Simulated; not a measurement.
A plane-wave DFT run (scalar-relativistic PAW potentials unless the input names others): input and command.

```yaml
crystal:
  lattice:
    - [2.913040468, 0.0, 0.0]
    - [0.0, 2.913040468, 0.0]
    - [0.0, 0.0, 2.913040468]
  atoms:
    - { symbol: Si, position: [0.5, 0.5, 0.5] }
    - { symbol: Ru, position: [0.0, 0.0, 0.0] }
basis:
  ecutwfc: 500
kpoints:
  mp_grid: { grid: [18, 18, 18] }
hamiltonian:
  xc: r2scan
  hubbard: { sites: [{ species: Ru, l: d, u_eff: 5.0 }], double_counting: fll }
scf:
  occupations: { method: gaussian, width: 0.1 }
output:
  forces: true
  eigenvalues: true
  stress: true
```

```bash
dft run input.yaml --threads 1 --pin off --max-ram 2560MiB --backend cpu --events-out ev --progress --plain --runs-dir out
```

Abridged log:
```
Si: projections on atomic orbitals take those of the free atom [Ne] 3s2 3p2, of charge +0.00 (hamiltonian.pseudopotentials.projection_atoms); the dataset's partial waves leave at most 6.1e-8 of an orbital's norm unspanned inside its sphere
Ru: projections on atomic orbitals take those of the free atom [Ar 3d10] 4s2 4p6 4d7 5s1, of charge +0.00 (hamiltonian.pseudopotentials.projection_atoms); the dataset's partial waves leave at most 8.1e-6 of an orbital's norm unspanned inside its sphere
Pseudopotentials: kind: paw
Pseudopotential: Si, paw, valence charge 4, recommended cutoff 500 eV (meta_gga)
Pseudopotential: Ru, paw, valence charge 16, recommended cutoff 500 eV (meta_gga)
Functional definition: r2SCAN
Crystal: 2 atoms, lattice volume = 24.719 Å³
Basis set: ecut = 500 eV, 619 PW (Γ), exchange–correlation on 96×96×96 points (64 copies of the dense FFT grid, shifted against one another)
Bands: 14, of which v1, the nominal top of the filled ones, is band 10 counted from 1 (9 counted from 0)
Symmetry: 48 space group operations
Space group: Pm-3m (ITA 221), of the structure as read, at distance tolerance 2.9e-5 Å
k-points: 220 of 5832
Initial density: superposition of atomic densities (chi_scale 0.1, normalization cell, long waves kept (reshape's long-wave potential 0.00 eV rms))
Initial wavefunctions: pseudopotential atomic-orbital guess
Functional: x = r2scan, c = r2scan; τ floored in thin density (d = 2e-4 eV/Å³)
SCF iter   1: F=—  HF=-6526.717447 eV  |F-HF|=—  |Δ(HF+E_count)|=         —  Δρ=8.49e-2  dr2=1.65e0  dr2_τ=6.62e-2  ethr=3.10e-3  ⟨swp⟩=5.0  Hψ=16673  notcnv=0
SCF iter   2: F=—  HF=-6526.595014 eV  |F-HF|=—  |Δ(HF+E_count)|=   1.22e-1  Δρ=3.31e-2  dr2=1.64e-1  dr2_τ=3.80e-2  ethr=3.10e-3  ⟨swp⟩=2.8  Hψ=7554  notcnv=0  defer=5
SCF iter   3: F=—  HF=-6526.706850 eV  |F-HF|=—  |Δ(HF+E_count)|=   1.12e-1  Δρ=1.61e-2  dr2=4.24e-2  dr2_τ=2.63e-3  ethr=8.20e-4  ⟨swp⟩=2.0  Hψ=4018  notcnv=0  defer=5
SCF iter   4: F=—  HF=-6526.723317 eV  |F-HF|=—  |Δ(HF+E_count)|=   1.65e-2  Δρ=2.65e-3  dr2=7.23e-4  dr2_τ=1.04e-4  ethr=2.12e-4  ⟨swp⟩=2.8  Hψ=6621  notcnv=0  defer=4
SCF iter   5: F=—  HF=-6526.724072 eV  |F-HF|=—  |Δ(HF+E_count)|=   7.55e-4  Δρ=5.98e-4  dr2=6.60e-5  dr2_τ=4.26e-6  ethr=3.61e-6  ⟨swp⟩=2.5  Hψ=5685  notcnv=0  defer=4
SCF iter   6: F=—  HF=-6526.724102 eV  |F-HF|=—  |Δ(HF+E_count)|=   2.96e-5  Δρ=1.31e-4  dr2=5.84e-6  dr2_τ=3.19e-7  ethr=3.30e-7  ⟨swp⟩=2.3  Hψ=4115  notcnv=0  defer=4
SCF iter   7: F=-6526.724100 eV  HF=-6526.724100 eV  |F-HF|=2.04e-8  |Δ(HF+E_count)|=   1.03e-6  Δρ=1.08e-5  dr2=3.53e-8  dr2_τ=1.23e-9  ethr=5.00e-10  ⟨swp⟩=3.8  Hψ=13463  notcnv=0
SCF 1 converged in 7 iterations: F = -6526.724100 eV  dr2 = 3.53e-8
SCF converged after 7 iterations
Free energy (F): -6526.724100 eV
Harris-Foulkes:  -6526.724100 eV  (|F-HF|=2.04e-8)
Internal energy: -6526.722511 eV  (E = F + TS)
E sigma→0 (E₀):  -6526.723306 eV
Entropy (-TS):   -0.001589 eV (-0.795 meV/atom)
Fermi energy:    19.555773 eV
--- Forces (eV/Å), atoms counted from 1 ---
  atom   1  Si     0.00000000     0.00000000     0.00000000
  atom   2  Ru     0.00000000     0.00000000     0.00000000
--- Stress (GPa, compression-positive) ---
       -3.857259       0.000000       0.000000
        0.000000      -3.857259       0.000000
        0.000000       0.000000      -3.857259
  P = ⅓ Tr σ = -3.8573 GPa (-38.573 kbar)
Occupation matrices written to <dir>
```

Apart from outputs and empty bands, the input differs from a reference run on usual settings in kpoints.mp_grid.grid: [14, 14, 14] → [18, 18, 18]; hamiltonian.hubbard: not typed → {"sites": [{"species": "Ru", "l": "d", "u_eff": 5.0}], "double_counting": "fll"}. The reference, at the same geometry, gave pressure 0.00 GPa, largest force 0.000 eV/Å, no gap on the mesh. This run converged in 7 SCF iterations with an energy at zero smearing 2.2 eV/atom above the reference's (the Hamiltonian itself differs), pressure -3.86 GPa, largest force 0.000 eV/Å, no gap on the mesh.

It took 9.1 s on 1 thread of Intel(R) Xeon(R) Platinum 8488C (Sapphire Rapids) (shared host), peak memory 0.53 GiB.